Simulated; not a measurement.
CaS (Oldhamite): the effect of functional

Crystal: CaS (Oldhamite).

```xyz
2
Lattice="0.0000 2.8430 2.8430 2.8430 0.0000 2.8430 2.8430 2.8430 0.0000" Properties=species:S:1:pos:R:3 pbc="T T T"
Ca    0.0000    0.0000    0.0000
S     2.8430    2.8430    2.8430
```

Alike in all runs:

| Quantity | Value |
| --- | --- |
| Program | unnamed code |
| Task | band structure |
| Potentials or basis | all-electron LAPW, scalar-relativistic |
| Basis error allowed | 0.001 eV/atom |
| k mesh | 8 × 8 × 8 |
| Occupations | fermi-dirac, width 0.05 eV |
| Spin | no spin polarisation |

Question: One run gave: gap on the mesh 2.14 eV; pressure -3.8 GPa. Which functional did it use?
A. r2SCAN
B. LDA
C. PBEsol

Answer: B.

| functional | cutoff | gap on the mesh (eV) | pressure (GPa) |
| --- | --- | --- | --- |
| LDA | 166 eV (chosen from the basis error) | 2.14 | -3.8 |
| PBEsol | 167 eV (chosen from the basis error) | 2.23 | -1.6 |
| r2SCAN | 167 eV (chosen from the basis error) | 2.79 | 0.3 |

Runs at the PBE level aren't shown here.

Wall-clock times with 2 atoms in the input: LDA band structure, 4.8 s; PBEsol band structure, 5 s; r2SCAN band structure, 6.3 s. They ran on one thread of Arm Neoverse V2. The times give a sense of scale, and aren't a controlled comparison. The hosts were shared, and the program was a development build.
